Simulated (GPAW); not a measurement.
# SiO2 (P6_222) in GPAW: single point with LDA

Aim: the single point of SiO2 with LDA.

Everything below comes from runs of GPAW 26.7.0. Logs are shortened: lines on timing, memory, paths and dates and some standing lists are left out, and cuts for length are marked. The log counts tension as positive stress, the text compression.

## 1. The structure

It takes space group P6_222 (No. 180, hexagonal). Conventional cell: a = 5.061 Å, b = 5.061 Å, c = 5.541 Å, α = 90.00°, β = 90.00°, γ = 120.00°. Si (site symmetry 222) has 4 O at 1.61 Å as nearest neighbours. Around O (site symmetry 2) lie 2 Si at 1.61 Å.

The cell comes from a database or a generator and needn't be the stable form of this composition.

## 2. Single point, LDA

run.py

```python
from ase.dft.bandgap import bandgap
from ase.io import read, write
from ase.units import GPa
from gpaw import GPAW, PW

atoms = read('POSCAR')

calc = GPAW(mode=PW(650),
            xc='LDA',
            kpts={'size': (4, 4, 3), 'gamma': True},
            occupations={'name': 'fermi-dirac', 'width': 0.05},
            nbands=43,
            maxiter=120,
            txt='gpaw.txt')
atoms.calc = calc
energy = atoms.get_potential_energy()
forces = atoms.get_forces()
stress = atoms.get_stress()
calc.write('gs.gpw')
write('result.traj', atoms)
print(f'Energy: {energy:.6f} eV')
print('Forces (eV/A):')
print(forces.round(4))
print('Stress (GPa):', (stress / GPa).round(3))
print('Fermi level:', round(calc.get_fermi_level(), 4), 'eV')
print(f'Gap: {bandgap(calc)[0]:.4f} eV, direct: {bandgap(calc, direct=True)[0]:.4f} eV')
```

POSCAR

```
SiO2
1.0
    5.0610887587      0.0000000000      0.0000000000
   -2.5305443793      4.3830314358      0.0000000000
    0.0000000000      0.0000000000      5.5405014100
Si O
3 6
Direct
    0.5000000000      0.0000000000      0.0000000000
    0.5000000000      0.5000000000      0.3333333333
    0.0000000000      0.5000000000      0.6666666667
    0.4172565700      0.2086282850      0.1666666667
    0.7913717150      0.2086282850      0.8333333333
    0.2086282850      0.4172565700      0.5000000000
    0.5827434300      0.7913717150      0.1666666667
    0.2086282850      0.7913717150      0.8333333333
    0.7913717150      0.5827434300      0.5000000000
```

Potentials or basis: the program's PAW data sets (release 1.2.1) made for this functional, pw.

Started as:

```console
$ OMP_NUM_THREADS=1 python run.py
```

gpaw.txt:

```text
__  _  _
 | _ |_)|_||  |
 |__||  | ||/\| - 26.7.0

Input parameters:
  mode=PW(ecut=650.0),
  kpts=MonkhorstPack(size=(4, 4, 3), gamma=True),
  maxiter=120,
  nbands=43,
  occupations=Occupations(name='fermi-dirac', width=0.05),
  xc=XC(name='LDA')

Diagonalizing LCAO Hamiltonian
Converting LCAO to pw mode

          O

         Si        O
           O      O
               Si
               O
               O

                Si

Atoms  # Å, Bohr magnetons
|   | symbol |         x |        y |        z |    initial magnetic moments |
|---|--------|-----------|----------|----------|-----------------------------|
| 0 |     Si |  2.530544 | 0.000000 | 0.000000 | ( 0.0000,  0.0000,  0.0000) |
| 1 |     Si |  1.265272 | 2.191516 | 1.846834 | ( 0.0000,  0.0000,  0.0000) |
| 2 |     Si | -1.265272 | 2.191516 | 3.693668 | ( 0.0000,  0.0000,  0.0000) |
| 3 |      O |  1.583829 | 0.914424 | 0.923417 | ( 0.0000,  0.0000,  0.0000) |
| 4 |      O |  3.477259 | 0.914424 | 4.617085 | ( 0.0000,  0.0000,  0.0000) |
| 5 |      O |  0.000000 | 1.828849 | 2.770251 | ( 0.0000,  0.0000,  0.0000) |
| 6 |      O |  0.946715 | 3.468607 | 0.923417 | ( 0.0000,  0.0000,  0.0000) |
| 7 |      O | -0.946715 | 3.468607 | 4.617085 | ( 0.0000,  0.0000,  0.0000) |
| 8 |      O |  2.530544 | 2.554183 | 2.770251 | ( 0.0000,  0.0000,  0.0000) |

Unit cell  # Å
| periodic |         x |        y |        z |  lengths |     angles |
|----------|-----------|----------|----------|----------|------------|
|      yes |  5.061089 | 0.000000 | 0.000000 | 5.061089 |  90.000000 |
|      yes | -2.530544 | 4.383031 | 0.000000 | 5.061089 |  90.000000 |
|      yes |  0.000000 | 0.000000 | 5.540501 | 5.540501 | 120.000000 |

Number of symmetries: 4
Symmetry operations  # r_c * U_cc + t_c -> r_c
|   | kind |            matrix            |
|---|------|------------------------------|
| 0 |  E   |  1, 0, 0,  0, 1, 0,  0, 0, 1 |
| 1 |  C2  |  1, 0, 0, -1,-1, 0,  0, 0,-1 |
| 2 |  C2  | -1, 0, 0,  1, 1, 0,  0, 0,-1 |
| 3 |  C2  | -1, 0, 0,  0,-1, 0,  0, 0, 1 |

BZ-sampling:
  Number of BZ points: 48
  Number of IBZ points: 14

  Monkhorst-Pack size: [4, 4, 3]
  Monkhorst-Pack shift: [0.125, 0.125, 0.0]

K-points  # in reciprocal-cell coordinates
|     |                                coordinates |     weight |
|-----|--------------------------------------------|------------|
|   0 | (  0.00000000,   0.00000000,   0.00000000) | 0.02083333 |
|   1 | (  0.00000000,   0.00000000,   0.33333333) | 0.04166667 |
|   2 | (  0.00000000,   0.25000000,   0.00000000) | 0.04166667 |
|   3 | (  0.00000000,   0.25000000,   0.33333333) | 0.08333333 |
|   4 | (  0.00000000,   0.50000000,   0.00000000) | 0.02083333 |
|   5 | (  0.00000000,   0.50000000,   0.33333333) | 0.04166667 |
|   6 | (  0.25000000,   0.00000000,   0.00000000) | 0.08333333 |
|   7 | (  0.25000000,   0.00000000,   0.33333333) | 0.16666667 |
|   8 | (  0.25000000,   0.50000000,   0.00000000) | 0.08333333 |
|   9 | (  0.25000000,   0.50000000,   0.33333333) | 0.16666667 |
| ... |                                            |            |
|  13 | (  0.50000000,   0.50000000,   0.33333333) | 0.08333333 |

Plane wave coefficients: 4667
Cutoff: 650.0 eV

Spin-components: 1 (collinear spins)
Bands:           43
Projectors:      45
Spin-degeneracy: 2
Datatype:        complex128

Parallelization:
  kpt:    1
  domain: 1
  band:   1

Density:
  Valence electrons: 48.0
  Components: 1
  Grid points: [30 30 35]
  Charge: 0.0  # |e|

Potential:
  Grid points: [30 30 35]

species:
  Si:
    name:    Silicon
    Z:       14.0
    valence: 4
    core:    10
    charge:  0.0  # [|e|]
    compensation charges:
      type: gauss
      rc: 0.33  # [Å]
      lmax: 2
    cutoffs:
      filter: 1.86  # [Å]
      core: 2.06  # [Å]
    projectors
    | kind |    occ | energy [eV] | rcut [Å] |
    |------|--------|-------------|----------|
    |   3s |  2.000 |     -10.878 |    1.058 |
    |   3p |  2.000 |      -4.162 |    1.058 |
    |    s |        |      16.334 |    1.058 |
    |    p |        |      23.049 |    1.058 |
    |    d |        |       0.000 |    1.058 |

    Using partial waves for Si as LCAO basis

  O:
    name:    Oxygen
    Z:       8.0
    valence: 6
    core:    2
    charge:  0.0  # [|e|]
    compensation charges:
      type: gauss
      rc: 0.21  # [Å]
      lmax: 2
    cutoffs:
      filter: 1.17  # [Å]
      core: 0.83  # [Å]
    projectors
    | kind |    occ | energy [eV] | rcut [Å] |
    |------|--------|-------------|----------|
    |   2s |  2.000 |     -23.752 |    0.688 |
    |   2p |  4.000 |      -9.195 |    0.598 |
    |    s |        |       3.459 |    0.688 |
    |    p |        |      18.016 |    0.598 |
    |    d |        |       0.000 |    0.619 |

    Using partial waves for O as LCAO basis

Reference energy: -35743.587959  # eV

eigensolver:
  PPCG
  Converge bands: occupied
  niter=2

density mixing:
  MSR1-Mixer
  Pratt-step length: 0.05
  Maximum mixing coefficient: 0.75
  Old densities: 10
  SVD Regularization: 0.005
  Good broyden scale: 1.0
  Trust region scale: 1.0
  Backstep threshold: 4.0
  History deletion threshold: 6.0
  Fourier metric: weight=20.0, sigma=0.015

occupation numbers:
  Fermi-Dirac:
    width: 0.0500  # eV

poisson solver:
  ecut: 5200.0  # eV

xc functional:
  name: None

convergence criteria:
- Maximum [total energy] change in last 3 cyles: 0.0005 eV / valence electron
- Maximum integral of absolute [dens]ity change: 0.0001 electrons / valence electron
- Maximum integral of absolute [eigenst]ate change: 4e-08 eV^2 / valence electron
maximum number of iterations: 120

SCF iterations
|iter     | |      energy | eigst |  dens |
|---------|-|-------------|-------|-------|
|iter:   1| |  -86.978657 | +0.54 |       |
|iter:   2| |  -85.081752 | -1.43 | -0.69 |
|iter:   3| |  -78.285984 | -0.75 | -0.74 |
|iter:   4| |  -78.301056 | -2.82 | -1.39 |
|iter:   5| |  -78.313988 | -3.53 | -1.71 |
|iter:   6| |  -78.314216c| -5.21 | -2.83 |
|iter:   7| |  -78.314235c| -5.95 | -3.34 |
|iter:   8| |  -78.314230c| -6.57 | -3.74 |
|iter:   9| |  -78.314230c| -8.07c| -4.33c|

Converged in 9 steps
Energy contributions relative to reference atoms: (reference = -35743.587959)

Energy contributions:
  Kinetic:          87.430847
  Coulomb:         -80.981771
  Zero:              0.929795
  External:          0.000000
  Xc:              -85.693101
  Entropy:          -0.000000
  Spinorbit:         0.000000
  ----------------------------
  Free energy:     -78.314230
  Extrapolated:    -78.314230

dipole moment: (-5.396230, -9.346549, -11.814784)  # |e|*Ang

Fermi level: 1.667
Eigenvalues  # (at kpt = [0.000, 0.000, 0.000])
| band index |      eig [eV] | occ [0-2] |
|------------|---------------|-----------|
|          0 |       -18.716 |     2.000 |
|        ... |               |           |
|         16 |        -1.289 |     2.000 |
|         17 |        -1.283 |     2.000 |
|         18 |        -1.283 |     2.000 |
|         19 |        -0.538 |     2.000 |
|         20 |        -0.538 |     2.000 |
|         21 |        -0.006 |     2.000 |
[... 8 lines left out ...]
|         30 |        11.328 |     0.000 |
|         31 |        12.362 |     0.000 |
|        ... |               |           |
|         42 |        15.964 |     0.000 |

Gap: 5.486 eV
Transition (v -> c):
  (s=0, k=4, n=23, [0.00, 0.50, 0.00]) -> (s=0, k=0, n=24, [0.00, 0.00, 0.00])
Direct/indirect transitions are different
Direct gap: 5.682 eV
Transition at: (s=0, k=0, n=23, [0.00, 0.00, 0.00])

Forces  # eV/Ang
|        x |        y |        z |
|----------|----------|----------|
| -0.00000 |  0.00000 |  0.00000 |  # Si   0
|  0.00000 |  0.00000 |  0.00002 |  # Si   1
|  0.00000 |  0.00000 | -0.00002 |  # Si   2
| -0.16028 | -0.09252 |  0.00022 |  # O    3
|  0.16028 | -0.09252 | -0.00022 |  # O    4
| -0.00000 | -0.18497 | -0.00000 |  # O    5
|  0.16028 |  0.09252 |  0.00022 |  # O    6
| -0.16028 |  0.09252 | -0.00022 |  # O    7
|  0.00000 |  0.18497 |  0.00000 |  # O    8

Stress tensor  # eV/Ang^3
|         x |         y |        z |
|-----------|-----------|----------|
|  0.001168 | -0.000000 | 0.000000 |
| -0.000000 |  0.001171 | 0.000000 |
|  0.000000 |  0.000000 | 0.001449 |

# Writing to gs.gpw (mode='')
```

It took 62 s on 1 thread of Arm Neoverse V1, shared host; peak memory 0.24 GiB.

What came out:

```
Free energy            : -78.3142 eV
Pressure               : -0.2 GPa
Largest force          : 0.185 eV/Å
Band gap on the k mesh : 5.49 eV, indirect (least direct gap 5.68 eV)
```

Forces on the atoms (eV/Å):
```
Si   0.000  0.000  0.000
Si   0.000  0.000  0.000
Si   0.000  0.000  0.000
O   -0.160 -0.093  0.000
O    0.160 -0.093  0.000
O    0.000 -0.185  0.000
O    0.160  0.093  0.000
O   -0.160  0.093  0.000
O    0.000  0.185  0.000
```

Levels at points of the mesh, in eV from the valence-band top:
```tsv
k point	band 20	band 21	band 22	band 23	band 24	band 25	band 26	band 27	band 28	band 29
(0.00, 0.00, 0.00)	-1.01	-1.01	-0.48	-0.48	-0.20	5.49	8.70	8.70	8.95	8.95
(0.00, 0.50, 0.00)	-1.21	-1.19	-1.02	-0.36	0.00	7.53	8.34	9.35	9.43	9.45
(0.50, 0.50, 0.00)	-1.21	-1.19	-1.02	-0.36	0.00	7.53	8.34	9.35	9.43	9.45
```

Caveat: the k mesh is coarse; the cutoff is short for stress and forces, so pressures can be off by a GPa or more; an odd mesh through Γ misses points on the zone boundary, where band edges often lie. LDA gaps usually lie below the measured ones, often by a third to a half.
